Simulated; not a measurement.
Band structure of Fe

```
Fe
1.0
    -1.43900    1.43900    1.43900
     1.43900   -1.43900    1.43900
     1.43900    1.43900   -1.43900
Fe
1
Cartesian
  0.0000 0.0000 0.0000
```

The geometry is COD entry 9013474, unchecked; take it as a test cell. It was measured hot, at 722 K.

All numbers below come from DFT, r2SCAN, all-electron LAPW, scalar-relativistic.

Settings: a Γ-centred 20×20×20 k mesh, Fermi–Dirac smearing of 0.05 eV, basis error target 0.25 meV/atom, spin-polarised from start moments Fe 3 μB, ending with a cell moment of 2.66 μB.

Points in fractions of the reciprocal vectors of this cell: Γ (0, 0, 0), H (0.5, -0.5, 0.5), N (0, 0, 0.5), P (0.25, 0.25, 0.25). The path joins them by straight lines in the order Γ–H–N–Γ–P–H–P–N; legs that retrace an earlier one aren't tabulated. Energies are in eV from the Fermi level.

Problem. Metal or insulator at this level of theory?

Solution. No gap opens: metallic or semimetallic.

Problem. Tabulate bands 7 to 12 of the spin-up channel, counted from the lowest band of the run, along the path.

Solution. 
```tsv
k (1/Å)	point	band 7	band 8	band 9	band 10	band 11	band 12
0.00	Γ	-3.07	-3.07	-1.92	-1.92	24.80	24.80
0.44		-3.05	-2.86	-2.24	-1.79	21.66	23.43
0.87		-2.86	-2.86	-2.31	-1.29	18.45	19.03
1.31		-2.26	-2.26	-1.61	1.05	14.56	14.56
1.75		-1.35	-1.35	-1.04	5.77	11.11	11.11
2.18	H	-0.81	-0.81	-0.81	9.71	9.71	9.71
2.49		-1.23	-1.11	-0.79	8.36	8.93	10.43
2.80		-2.17	-1.80	-0.73	6.01	7.79	12.28
3.11		-3.13	-2.21	-0.65	3.67	7.10	14.81
3.42		-2.59	-2.02	-0.59	1.62	6.80	17.67
3.73	N	-1.87	-1.76	-0.56	0.48	6.72	18.29
4.04		-1.95	-1.78	-0.98	-0.85	8.93	18.78
4.34		-2.79	-2.00	-1.83	-1.53	13.15	20.16
4.65		-3.12	-2.29	-2.10	-1.88	17.91	22.20
4.96		-3.07	-2.86	-2.01	-1.91	22.43	24.17
5.27	Γ	-3.07	-3.07	-1.92	-1.92	24.80	24.80
5.65		-3.18	-2.70	-1.97	-1.97	22.25	22.25
6.03		-3.53	-1.96	-1.96	-1.61	17.94	17.94
6.41		-3.89	-1.85	-1.85	0.41	14.00	14.00
6.78		-3.56	-1.76	-1.76	3.81	10.75	10.75
7.16	P	-3.80	-1.73	-1.73	8.29	8.29	8.29
7.54		-3.59	-1.72	-1.72	6.77	6.77	9.02
7.92		-3.78	-1.57	-1.57	6.43	6.43	8.94
8.30		-3.06	-1.25	-1.25	7.22	7.22	9.14
8.67		-1.57	-0.94	-0.94	8.69	8.69	9.49
9.05	H	-0.81	-0.81	-0.81	9.71	9.71	9.71
10.94	P	-3.80	-1.73	-1.73	8.29	8.29	8.29
11.16		-3.45	-1.74	-1.73	6.32	7.80	10.38
11.38		-2.91	-1.77	-1.74	4.50	7.24	12.59
11.60		-2.18	-1.81	-1.75	2.85	6.91	14.88
11.82		-1.85	-1.76	-1.29	1.39	6.76	17.07
12.03	N	-1.87	-1.76	-0.56	0.48	6.72	18.29
```

Time and hardware: the run behind this took 70 s on one thread (processor not recorded). The program was a development build.
